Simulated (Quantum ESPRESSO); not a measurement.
The system is VSe2.

```xyz
3
Lattice="3.3550 0.0000 0.0000 -1.6775 2.9055 0.0000 0.0000 0.0000 6.1340" Properties=species:S:1:pos:R:3 pbc="T T T"
Se    1.6775    0.9685    4.6005
Se    0.0000    1.9370    1.5335
V     0.0000    0.0000    0.0000
```

- Program: Quantum ESPRESSO 7.5
- Task: single point
- Functional: PBEsol
- Potentials or basis: GBRV 1.5 PBEsol
- Cutoff: 612 eV
- Density cutoff: 4898 eV
- k mesh: 9 × 9 × 5
- Occupations: fermi-dirac, width 0.05 eV
- Spin: collinear spin, ferromagnetic start
- Starting moments: [0.0, 0.0, 2.0] μB

On this cell: pressure -1.7 GPa; largest force 0.136 eV/Å; net moment 0.61 μB per cell; site moments Se -0.03; V +0.58 μB; band gap on the k mesh none (metal or under the smearing width).

The same run follows on a disturbed copy (atoms moved at random, drawn with an rms of 0.05 Å):

```
Se V
1.0
     3.35500    0.00000    0.00000
    -1.67750    2.90552    0.00000
     0.00000    0.00000    6.13400
Se V
2 1
Direct
  0.66812 0.31242 0.75571
  0.33643 0.66243 0.24805
  0.01319 0.00312 0.99126
```

What does the disturbed cell give?

The energy (extrapolated to zero smearing) moves by +20.5 meV/atom; pressure 0.1 GPa; largest force 1.144 eV/Å; net moment 0.64 μB per cell; site moments Se -0.02, -0.03; V +0.58 μB; band gap on the k mesh none (metal or under the smearing width).

Forces on the atoms (eV/Å):
```
Se  -0.045  0.357 -1.037
Se   0.084 -0.038 -0.060
V   -0.039 -0.319  1.098
```

Stress tensor (GPa, compression positive):
```
-0.64 -0.11  0.50
-0.11 -1.94 -1.48
 0.50 -1.48  2.94
```

Caveats: this functional lacks dispersion, which binds the layers, so the pressure and a relaxed spacing across them are unreliable (some runs).

Of two timed runs behind this (PBEsol single point; inputs of 3 atoms), the shorter took 80 s of wall time and the longer 4.5 min, on 2 MPI ranks of Arm Neoverse V1. Launch command of the longer: `OMP_NUM_THREADS=1 mpirun -n 2 pw.x -nk 2 -in pw.in > pw.out`. The hosts were shared with other jobs, which can slow a run.
